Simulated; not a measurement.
# HCl: short molecular dynamics, part 2 of 2

Aim: for HCl, run short molecular dynamics at set temperatures.

DFT PBE+D3(BJ), scalar-relativistic, plane waves, PAW. The steps go on from the part before.

## 7. A check of the last frame with more k-points

Input file input.yaml:

```yaml
crystal:
  lattice:
    - [0.0, 5.2161114234, 5.5464410603]
    - [0.0, 5.2161114234, -5.5464410603]
    - [-6.0130316725, -5.2161114234, 0.0]
  atoms:
    - { symbol: H, position: [0.4374315543, 0.5471835016, 0.9680695991] }
    - { symbol: H, position: [0.7578026482, 0.7524382279, 0.5660465139] }
    - { symbol: H, position: [0.0347174035, 0.9064234245, 0.9007979436] }
    - { symbol: H, position: [0.9745255218, 0.0400666131, 0.3841972599] }
    - { symbol: H, position: [0.7654070819, 0.3132008534, 0.1065602382] }
    - { symbol: H, position: [0.560445137, 0.0108040254, 0.4827949524] }
    - { symbol: H, position: [0.9928471132, 0.462096797, 0.7820210406] }
    - { symbol: H, position: [0.3261629248, 0.8274962706, 0.6004357281] }
    - { symbol: Cl, position: [0.0956362026, 0.0788775747, 0.9386851114] }
    - { symbol: Cl, position: [0.1268063377, 0.1959739806, 0.5271114271] }
    - { symbol: Cl, position: [0.607718754, 0.6358790014, 0.9890930964] }
    - { symbol: Cl, position: [0.6012398181, 0.6722353118, 0.5561304568] }
    - { symbol: Cl, position: [0.6285971243, 0.1276702405, 0.9423489031] }
    - { symbol: Cl, position: [0.6838218729, 0.1694889707, 0.6023511144] }
    - { symbol: Cl, position: [0.0532825, 0.5139258374, 0.9883069772] }
    - { symbol: Cl, position: [0.1878459348, 0.6292735571, 0.4619178879] }
basis:
  ecutwfc: 420
kpoints:
  mp_grid: { grid: [4, 4, 4] }
hamiltonian:
  xc: pbe
  dispersion: d3bj
scf:
  occupations: { method: fermi_dirac, width: 0.2241 }
output:
  forces: true
  stress: true
  eigenvalues: true
  populations: true
  write_density: true
  write_potential: true
  elf: true
  volumetric_format: npy
```

Started as:

```
> dft run input.yaml --threads 4 --pin off --max-ram 5120MiB --backend cpu --events-out ev --progress --plain --runs-dir out
```

The log of the run:

```text
Warning: RAYON_NUM_THREADS=4 ignored (pool sized by the plan → 4); use --threads N
band count auto-derived: 52, from the close of a first SCF at 48 (N_el = 64.0; filled up to band 32; 48 by the electrons, moments and atoms)
Engine: dft, x86_64-unknown-linux-gnu
Pseudopotentials: kind: paw
Pseudopotential: H, paw, valence charge 1, recommended cutoff 420 eV (normal), H.paw
Pseudopotential: Cl, paw, valence charge 7, recommended cutoff 420 eV (normal), Cl.paw
Functional definition: PBE
  parameter kappa = 0.804
  parameter beta = 0.06672455060314922
  exchange = pbe_x(kappa = kappa, mu = beta*pi^2/3)
  correlation = pbe_c(beta = beta)
Crystal: 16 atoms, lattice volume = 347.924 Å³
Basis set: ecut = 420 eV, 6819 PW (Γ), exchange–correlation on 108×108×108 points (8 copies of the dense FFT grid, shifted against one another)
Bands: 48, of which v1, the nominal top of the filled ones, is band 32 counted from 1 (31 counted from 0)
Symmetry: 1 space group operations
Space group: P1 (ITA 1), of the structure as read, at distance tolerance 7.0e-5 Å
k-points: 36 of 64 (time reversal used)
Non-local potential: H, projectors of the file, l = 0: 2, l = 1: 1
Non-local potential: Cl, projectors of the file, l = 0: 2, l = 1: 2, l = 2: 2
PAW form: soft (Blöchl's): semilocal exchange-correlation on the pseudo side does not see the compensation charge
PAW one-centre angular grid: H, 110 points (default); XC on 64 Gauss nodes
PAW one-centre angular grid: Cl, 110 points (default); XC on 64 Gauss nodes
Initial density: superposition of atomic densities (neutral atoms: chi_scale 0, normalization atom), corrected by the library's trained network
Initial wavefunctions: pseudopotential atomic-orbital guess
Functional: x = pbe(κ = 0.804, μ = 0.2195149727645171), c = pbe(β = 0.06672455060314922)
SCF iter   1: F=—  HF=-8769.417643 eV  |F-HF|=—  |Δ(HF+E_count)|=         —  Δρ=1.84e-3  dr2=1.23e-2  ethr=1.77e-3  ⟨swp⟩=8.8  Hψ=8746  notcnv=0
preconditioner: auto → Resta (q_TF=auto, 2.058 Å⁻¹)  ε∞=2.5  [insulator: Δε(μ)=4.340 eV  Ē_g=13.096 eV  σ=0.224 eV  W_gap=1.00  n_scr=58 (ndim 8)  ℏωp=15.9 eV  f_vac=0.166  D(μ)=0.00/eV (n_scr^D=0)  ε∞_Penn≈2.5]
SCF iter   2: F=—  HF=-8769.413230 eV  |F-HF|=—  |Δ(HF+E_count)|=   4.41e-3  Δρ=9.79e-4  dr2=3.26e-3  ethr=1.92e-5  ⟨swp⟩=2.2  Hψ=3106  notcnv=0
SCF iter   3: F=—  HF=-8769.413705 eV  |F-HF|=—  |Δ(HF+E_count)|=   4.76e-4  Δρ=3.28e-4  dr2=5.12e-4  ethr=5.10e-6  ⟨swp⟩=2.0  Hψ=2553  notcnv=0
SCF iter   4: F=—  HF=-8769.413682 eV  |F-HF|=—  |Δ(HF+E_count)|=   2.33e-5  Δρ=9.21e-5  dr2=5.43e-5  ethr=8.00e-7  ⟨swp⟩=2.6  Hψ=2642  notcnv=0
SCF iter   5: F=—  HF=-8769.413612 eV  |F-HF|=—  |Δ(HF+E_count)|=   7.02e-5  Δρ=2.50e-5  dr2=3.72e-6  ethr=8.48e-8  ⟨swp⟩=2.2  Hψ=2568  notcnv=0
SCF iter   6: F=—  HF=-8769.413614 eV  |F-HF|=—  |Δ(HF+E_count)|=   1.60e-6  Δρ=9.35e-6  dr2=4.83e-7  ethr=5.81e-9  ⟨swp⟩=2.5  Hψ=2646  notcnv=0
SCF iter   7: F=-8769.413614 eV  HF=-8769.413614 eV  |F-HF|=5.37e-9  |Δ(HF+E_count)|=   1.17e-8  Δρ=2.99e-6  dr2=4.20e-8  ethr=1.56e-10  ⟨swp⟩=13.4  Hψ=8959  notcnv=0
SCF 1, on 48 bands, converged in 7 iterations: F = -8769.413614 eV; the run's SCF on all bands comes behind
The result of the SCF on 48 bands, without a stress, told ahead of the SCF on all bands, whose result is the run's:
SCF converged after 7 iterations
Free energy (F): -8769.413614 eV
Harris-Foulkes:  -8769.413614 eV  (|F-HF|=5.37e-9)
Internal energy: -8769.413319 eV  (E = F + TS)
E sigma→0 (E₀):  -8769.413466 eV
Entropy (-TS):   -0.000295 eV (-0.018 meV/atom)
Fermi energy:    0.763913 eV
--- Per-component energies (eV) ---
  E_band       = -447.283594
  E_kinetic    = 1395.434160
  E_local      = -2984.142867  (includes V_loc(G=0)·N_el)
  E_nonlocal   = 243.499113
  E_hartree    = 970.302668
  E_xc         = -924.125928
  E_vxc        = -1062.218916  (∫ρ·V_xc dr)
  E_paw        = -5278.984665  (= ΣΔE_a)
  E_vpaw       = 19.546582  (= ΣTr[D̂ρ^β])
  E_aug_tail   = -0.008758  (compensation charges beyond the density's cutoff)
  E_ewald      = -2190.182695
  E_disp       = -1.204348  (pairwise vdW)
  E_smearing   = -0.000295  (= −TS)
  E_closure    = 0.000000  (closes the sum)
  Σ components = -8769.413614   (vs F -8769.413614, Δ=0.00e0)
--- Forces (eV/Å), atoms counted from 1 ---
  atom   1  H     -0.19066539     0.80272666     0.26428280
  atom   2  H     -0.07736641     1.16338406     0.43469035
  atom   3  H      0.34846197    -2.37464875     1.50110973
  atom   4  H      1.89034318    -2.00670675    -0.04329461
  atom   5  H      0.57872772    -0.34716686     0.00835055
  atom   6  H      5.01074025    -5.71134427     1.25206414
  atom   7  H     -0.91522973    -0.33189987     0.11879589
  atom   8  H      1.10478068    -1.41016770     0.23653378
  atom   9  Cl    -0.58617038     2.30422056    -1.08639493
  atom  10  Cl    -1.74062722     2.01014764     0.08554292
  atom  11  Cl    -0.01868545    -0.92002011    -0.37505569
  atom  12  Cl     0.25482752    -0.54024985     0.37413840
  atom  13  Cl    -1.17030891    -0.13703723    -0.11813593
  atom  14  Cl    -3.84310896     5.62517110    -1.43645147
  atom  15  Cl     0.54236992     1.26654192    -0.20414003
  atom  16  Cl    -1.18813290     0.60703482    -1.01202912
  max |Σ_I F_I| component: 4.41e-5 eV/Å
--- Band table (eV; the first three rows and the last of 36) ---
  k-point 0: bands = ["-16.5748", "-16.2671", "-16.2417", "-16.0049", "-15.8572", "-15.7402", "-15.6792", "-15.5533", "-7.1946", "-7.1664", "-6.9378", "-6.8649", "-6.4046", "-6.1938", "-5.9899", "-5.7504", "-3.7611", "-3.5882", "-3.3712", "-3.2160", "-2.8958", "-2.8300", "-2.7451", "-2.6857", "-2.6236", "-2.4203", "-2.3801", "-2.3196", "-2.2218", "-2.1245", "-1.9401", "-1.6353", "2.6702", "3.4924", "4.2534", "4.5266", "5.0848", "5.3977", "5.6186", "5.9665", "6.3191", "6.4432", "6.8469", "7.3404", "7.6270", "7.8268", "7.9649", "8.1173"]
  k-point 1: bands = ["-16.5567", "-16.2681", "-16.2525", "-16.0298", "-15.8344", "-15.7457", "-15.6643", "-15.5714", "-7.2151", "-7.0787", "-6.8736", "-6.7703", "-6.4274", "-6.2546", "-6.0444", "-5.8456", "-3.7392", "-3.5684", "-3.3146", "-3.1785", "-2.9668", "-2.8340", "-2.7311", "-2.6806", "-2.6422", "-2.4889", "-2.4465", "-2.3764", "-2.2522", "-2.1274", "-1.9521", "-1.6853", "3.1175", "3.7449", "4.2784", "4.5690", "5.0956", "5.4560", "5.7165", "5.8006", "6.5315", "6.6834", "6.9149", "7.5093", "7.5773", "7.7177", "7.9882", "8.1537"]
  k-point 2: bands = ["-16.5369", "-16.2679", "-16.2653", "-16.0510", "-15.8189", "-15.7498", "-15.6321", "-15.6054", "-7.2027", "-7.0241", "-6.7938", "-6.6277", "-6.4390", "-6.3284", "-6.1939", "-5.9072", "-3.7223", "-3.5281", "-3.2570", "-3.1323", "-2.9912", "-2.8328", "-2.7591", "-2.7322", "-2.6744", "-2.5566", "-2.4867", "-2.4299", "-2.2825", "-2.1262", "-1.9674", "-1.7247", "3.8932", "4.0295", "4.2443", "4.6461", "4.8468", "5.1822", "5.6775", "6.0692", "6.7925", "6.9510", "7.1100", "7.1331", "7.5344", "7.9337", "7.9800", "8.0461"]
  k-point 35: bands = ["-16.5112", "-16.2885", "-16.2665", "-16.0489", "-15.7937", "-15.7480", "-15.6554", "-15.6238", "-7.1858", "-6.9700", "-6.7734", "-6.6118", "-6.4122", "-6.2983", "-6.2090", "-5.9446", "-3.5756", "-3.4582", "-3.2987", "-3.1838", "-3.0413", "-2.9365", "-2.8216", "-2.7877", "-2.6525", "-2.5574", "-2.5380", "-2.4311", "-2.3242", "-2.2022", "-2.0772", "-1.7182", "3.9232", "4.3444", "4.5256", "4.7640", "5.1077", "5.2990", "5.7224", "5.9971", "6.6521", "6.6860", "7.0232", "7.2553", "7.6295", "7.9629", "8.0844", "8.3174"]
Bands: 52, of which v1, the nominal top of the filled ones, is band 32 counted from 1 (31 counted from 0)
Initial density: handed on by an earlier stage of this run
iter 1 solved again at ethr=1.32e-6 eV; its pass at ethr=3.10e-3 eV (dr2=8.44e-4 eV) is discarded
SCF iter   1: F=—  HF=-8769.413698 eV  |F-HF|=—  |Δ(HF+E_count)|=         —  Δρ=3.02e-6  dr2=4.11e-8  ethr=1.32e-6  ⟨swp⟩=3.0  Hψ=14799  notcnv=0
eigensolver tolerance schedule: the retry pair's looser diagonalisation over-reported the residual by 20540.87 of it (diagonalisation noise at an unbounded share of the residual, at the tolerance the schedule requests for it); recorded, not acted on — ethr = c·dr2/N_el stays at c = 1.0e-1
preconditioner: auto → Resta (q_TF=auto, 2.058 Å⁻¹)  ε∞=2.4  [insulator: Δε(μ)=4.306 eV  Ē_g=13.617 eV  σ=0.224 eV  W_gap=1.00  n_scr=58 (ndim 8)  ℏωp=15.9 eV  f_vac=0.164  D(μ)=0.00/eV (n_scr^D=0)  ε∞_Penn≈2.4]
SCF iter   2: F=—  HF=-8769.413614 eV  |F-HF|=—  |Δ(HF+E_count)|=   8.49e-5  Δρ=1.58e-6  dr2=9.73e-9  ethr=6.42e-11  ⟨swp⟩=16.5  Hψ=14307  notcnv=0
SCF iter   3: F=-8769.413614 eV  HF=-8769.413614 eV  |F-HF|=1.28e-9  |Δ(HF+E_count)|=   4.92e-9  Δρ=4.83e-7  dr2=1.67e-9  ethr=1.52e-11  ⟨swp⟩=5.9  Hψ=9539  notcnv=0
SCF 2 converged in 3 iterations: F = -8769.413614 eV  dr2 = 1.67e-9
SCF converged after 10 iterations (7 of them on 48 bands)
Free energy (F): -8769.413614 eV
Harris-Foulkes:  -8769.413614 eV  (|F-HF|=1.28e-9)
Internal energy: -8769.413319 eV  (E = F + TS)
E sigma→0 (E₀):  -8769.413466 eV
Entropy (-TS):   -0.000295 eV (-0.018 meV/atom)
Fermi energy:    0.763912 eV
--- Per-component energies (eV) ---
  E_band       = -447.284312
  E_kinetic    = 1395.435056
  E_local      = -2984.144953  (includes V_loc(G=0)·N_el)
  E_nonlocal   = 243.499340
  E_hartree    = 970.304045
  E_xc         = -924.126263
  E_vxc        = -1062.219334  (∫ρ·V_xc dr)
  E_paw        = -5278.984742  (= ΣΔE_a)
  E_vpaw       = 19.546461  (= ΣTr[D̂ρ^β])
  E_aug_tail   = -0.008758  (compensation charges beyond the density's cutoff)
  E_ewald      = -2190.182695
  E_disp       = -1.204348  (pairwise vdW)
  E_smearing   = -0.000295  (= −TS)
  E_closure    = 0.000000  (closes the sum)
  Σ components = -8769.413614   (vs F -8769.413614, Δ=0.00e0)
--- Forces (eV/Å), atoms counted from 1 ---
  atom   1  H     -0.19066262     0.80269701     0.26427211
  atom   2  H     -0.07737247     1.16342510     0.43470617
  atom   3  H      0.34847336    -2.37468461     1.50113165
  atom   4  H      1.89037635    -2.00674430    -0.04329547
  atom   5  H      0.57869516    -0.34714108     0.00834094
  atom   6  H      5.01078320    -5.71139182     1.25207573
  atom   7  H     -0.91520029    -0.33190001     0.11879413
  atom   8  H      1.10476242    -1.41014609     0.23652760
  atom   9  Cl    -0.58618505     2.30426646    -1.08642584
  atom  10  Cl    -1.74067240     2.01019576     0.08554241
  atom  11  Cl    -0.01869586    -0.91997904    -0.37503782
  atom  12  Cl     0.25484125    -0.54028772     0.37412328
  atom  13  Cl    -1.17023604    -0.13708599    -0.11812080
  atom  14  Cl    -3.84315671     5.62523175    -1.43646233
  atom  15  Cl     0.54234447     1.26653273    -0.20413992
  atom  16  Cl    -1.18811237     0.60701695    -1.01203460
  max |Σ_I F_I| component: 1.76e-5 eV/Å
--- Stress (GPa, compression-positive) ---
        2.826349      -2.599660       0.236690
       -2.599660       5.236518      -0.399109
        0.236690      -0.399109       1.548330
  P = ⅓ Tr σ = 3.2037 GPa (32.037 kbar)
--- Band table (eV; the first three rows and the last of 36) ---
  k-point 0: bands = ["-16.5747", "-16.2671", "-16.2416", "-16.0049", "-15.8572", "-15.7402", "-15.6792", "-15.5533", "-7.1946", "-7.1663", "-6.9378", "-6.8649", "-6.4046", "-6.1938", "-5.9899", "-5.7504", "-3.7611", "-3.5882", "-3.3712", "-3.2160", "-2.8958", "-2.8301", "-2.7451", "-2.6857", "-2.6236", "-2.4203", "-2.3801", "-2.3197", "-2.2218", "-2.1245", "-1.9401", "-1.6354", "2.6702", "3.4924", "4.2534", "4.5266", "5.0848", "5.3977", "5.6186", "5.9665", "6.3191", "6.4432", "6.8469", "7.3403", "7.6271", "7.8268", "7.9649", "8.1173", "8.5268", "8.8638", "9.1288", "9.1777"]
  k-point 1: bands = ["-16.5567", "-16.2681", "-16.2525", "-16.0297", "-15.8344", "-15.7457", "-15.6643", "-15.5714", "-7.2151", "-7.0787", "-6.8736", "-6.7703", "-6.4274", "-6.2546", "-6.0444", "-5.8456", "-3.7392", "-3.5684", "-3.3147", "-3.1785", "-2.9668", "-2.8340", "-2.7311", "-2.6806", "-2.6422", "-2.4889", "-2.4466", "-2.3764", "-2.2522", "-2.1274", "-1.9521", "-1.6853", "3.1175", "3.7449", "4.2784", "4.5690", "5.0956", "5.4560", "5.7165", "5.8006", "6.5315", "6.6834", "6.9149", "7.5093", "7.5773", "7.7177", "7.9882", "8.1537", "8.3401", "8.6137", "8.7857", "9.0306"]
  k-point 2: bands = ["-16.5369", "-16.2679", "-16.2653", "-16.0510", "-15.8189", "-15.7498", "-15.6321", "-15.6055", "-7.2027", "-7.0240", "-6.7938", "-6.6277", "-6.4390", "-6.3284", "-6.1939", "-5.9072", "-3.7223", "-3.5282", "-3.2570", "-3.1323", "-2.9912", "-2.8328", "-2.7591", "-2.7322", "-2.6744", "-2.5566", "-2.4867", "-2.4299", "-2.2825", "-2.1262", "-1.9674", "-1.7247", "3.8932", "4.0295", "4.2443", "4.6461", "4.8468", "5.1822", "5.6775", "6.0692", "6.7925", "6.9510", "7.1100", "7.1331", "7.5344", "7.9337", "7.9800", "8.0461", "8.3557", "8.4476", "8.5775", "8.7561"]
  k-point 35: bands = ["-16.5112", "-16.2885", "-16.2665", "-16.0489", "-15.7937", "-15.7480", "-15.6554", "-15.6238", "-7.1858", "-6.9700", "-6.7734", "-6.6118", "-6.4122", "-6.2983", "-6.2090", "-5.9446", "-3.5756", "-3.4582", "-3.2988", "-3.1838", "-3.0413", "-2.9365", "-2.8216", "-2.7877", "-2.6526", "-2.5575", "-2.5380", "-2.4311", "-2.3242", "-2.2022", "-2.0772", "-1.7182", "3.9232", "4.3444", "4.5256", "4.7640", "5.1077", "5.2990", "5.7224", "5.9971", "6.6521", "6.6860", "7.0232", "7.2553", "7.6295", "7.9629", "8.0844", "8.3174", "8.4143", "8.4597", "8.7614", "8.8477"]
--- Löwdin populations: 16 sites ---
  site symbol       q [e]
     0      H      0.7290
     1      H      0.7433
     2      H      0.7297
     3      H      0.7045
     4      H      0.7217
     5      H      0.7135
     6      H      0.7473
     7      H      0.7361
     8     Cl      7.1786
     9     Cl      7.1884
    10     Cl      7.2000
    11     Cl      7.1762
    12     Cl      7.1958
    13     Cl      7.1811
    14     Cl      7.1780
    15     Cl      7.1842
  spilling = 0.010819 (of n_electrons = 64.000000)
```

It took 15 s on 4 threads of an x86-64 CPU, shared host; peak memory 1 GiB.

By site:

| atom | Löwdin electrons |
| --- | --- |
| H1 | 0.73 |
| H2 | 0.74 |
| H3 | 0.73 |
| H4 | 0.70 |
| H5 | 0.72 |
| H6 | 0.71 |
| H7 | 0.75 |
| H8 | 0.74 |
| Cl9 | 7.18 |
| Cl10 | 7.19 |
| Cl11 | 7.20 |
| Cl12 | 7.18 |
| Cl13 | 7.20 |
| Cl14 | 7.18 |
| Cl15 | 7.18 |
| Cl16 | 7.18 |

The Löwdin counts miss 0.69 of the 64 electrons, which the atomic orbitals do not span, so they are no charges.

Density in a lattice plane of the grid's cell (edges 7.61 and 7.96 Å, at 0.035 of the third edge), which holds H and Cl.

Values in e/Å³, 12 rows by 12 columns:
```
1.78 1.68 0.81 0.09 0.24 1.46 1.65 0.77 0.08 0.02 0.15 1.57
1.45 1.18 0.19 0.04 0.16 0.69 1.06 0.16 0.02 0.02 0.22 0.76
0.28 0.12 0.03 0.02 0.07 0.25 0.16 0.02 0.00 0.01 0.06 0.18
0.03 0.02 0.05 0.09 0.07 0.04 0.01 0.00 0.01 0.01 0.02 0.03
0.02 0.12 0.47 0.56 0.17 0.03 0.01 0.02 0.03 0.02 0.01 0.01
0.10 0.80 1.55 0.99 0.15 0.02 0.03 0.12 0.15 0.06 0.01 0.01
0.38 1.68 1.20 0.36 0.05 0.03 0.16 0.47 0.32 0.07 0.01 0.03
0.21 0.33 0.19 0.05 0.01 0.05 0.27 0.44 0.17 0.03 0.01 0.04
0.03 0.03 0.02 0.01 0.01 0.04 0.13 0.11 0.04 0.01 0.01 0.01
0.01 0.01 0.02 0.01 0.01 0.03 0.07 0.12 0.08 0.02 0.01 0.00
0.04 0.11 0.15 0.06 0.03 0.15 0.75 1.05 0.33 0.04 0.01 0.01
0.43 1.05 0.74 0.12 0.11 1.10 0.86 1.77 0.30 0.03 0.02 0.12
```
Columns run along the first of these edges and rows up along the second, over one cell in 12 and 12 even steps from the bottom left corner. Atoms in the plane (fractional): H at (0.91, 0.90), Cl at (0.51, 0.99).

ELF in the same plane.

Ten even steps from ' ' (0.00) to '@' (0.99):
```
%%##%%@@%%==  --%%@@**--**%%##++..  ..%%@@@@
##**%%@@%%::  ++%%%%######**==..    %%@@@@@@
##%%@@%%++    ==**##@@@@%%**::    ::%%@@@@%%
%%@@%%**..    ..==%%@@@@%%==      ::******##
%%%%++..        --##@@%%++..        ..--++##
++::              ..::..              ..==++
      ..==++++--..                      ....
  ..--**##%%%%##==..        ....            
..==**##%%%%%%%%**..    ::++**++==..        
--**######%%%%%%++    ::**##%%##**--      ..
**%%@@%%##%%%%**..  ..++##%%%%%%##==      --
%%@@%%##%%%%##--    --**%%%%%%%%**--    ..++
######**##**--    ..==**%%%%%%##==..    ..++
==========..      ..==**%%%%##==..      ..--
......            ..--++++--..            ..
                                            
      ......          ..::==++++==..        
  ::==****==..    ::++##%%%%%%%%**--        
--++##%%%%**..  --%%%%%%%%@@@@%%**::      ::
**##%%@@@@**....##@@%%++++%%%%##==    ::**##
```
Columns run along the first of these edges and rows up along the second, over one cell in 22 and 20 even steps from the bottom left corner. Atoms in the plane (fractional): H at (0.91, 0.90), Cl at (0.51, 0.99).

Both are smooth fields of the valence electrons: close to the nuclei they are not physical.

Maxima of ELF outside the ion cores: 1.00 at H; 0.93 beside Cl, off the lines to its neighbours, 0.8 Å from Cl.

Against the trajectory's mesh the free energy moves by +0.2 meV/atom and the forces by up to 0.003 eV/Å.

## 8. Outcome

The summary covers parts 1 to 2.

| quantity | value |
| --- | --- |
| mean temperature, second half (2600 K run) | 1302 K, spread 137 K |
| mean pressure, second half (2600 K run) | 1.3 GPa |
| mean potential energy above the perfect cell (2600 K run) | 157 meV/atom |
| mean square move, first to last frame (2600 K run) | Cl 0.57, H 1.93 Å² |
| largest change of the conserved energy (2600 K run) | 31.13 meV/atom |

**Reading.** Over the second half of the 2600 K run the temperature averages 1302 K, with a standard deviation of 137 K; without a thermostat part of the starting kinetic energy has gone into potential energy. The conserved energy moves by 31.13 meV/atom, 9.3 % of the kinetic energy at the starting temperature. Among the stored frames no atom gets farther than 2.3 Å from its first place (drift of the whole removed), against a shortest distance of 1.29 Å, so some atoms may be leaving their sites. The time step is far too long for these atoms, so these means are no properties of the system. The coarse mesh of the trajectory leaves force errors of up to 0.00 eV/Å.
